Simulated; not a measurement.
**TiAl: the effect of functional**

The system is TiAl.

```xyz
2
Lattice="3.1142 0.0000 0.0000 0.0000 3.1142 0.0000 0.0000 0.0000 3.1142" Properties=species:S:1:pos:R:3 pbc="T T T"
Ti    0.0000    0.0000    0.0000
Al    1.5571    1.5571    1.5571
```

The cell comes from a database or a generator and needn't be the stable form of this composition.

The cell isn't the ideal one: volume scaled by 0.94.

Alike in all runs:

```yaml
Program: an electronic-structure code
Task: single point
Potentials_or_basis: all-electron LAPW, scalar-relativistic
Cutoff: 215 eV (chosen from the basis error)
Basis_error_allowed: 0.001 eV/atom
k_mesh: 8 × 8 × 8
Occupations: fermi-dirac, width 0.05 eV
Spin: no spin polarisation
```

| functional | pressure (GPa) |
| --- | --- |
| LDA | 1.3 |
| PBEsol | 5.2 |
| r2SCAN | ? |

What does the run with functional r2SCAN give?

Pressure 7.5 GPa.

Time and hardware: 3 timed runs behind this (inputs of 2 atoms) took 13 to 23 s of wall time each, on one thread of Intel Xeon at 2.5 GHz (Skylake/Cascade Lake). The hosts were shared, so the times are rough. The program was a development build.
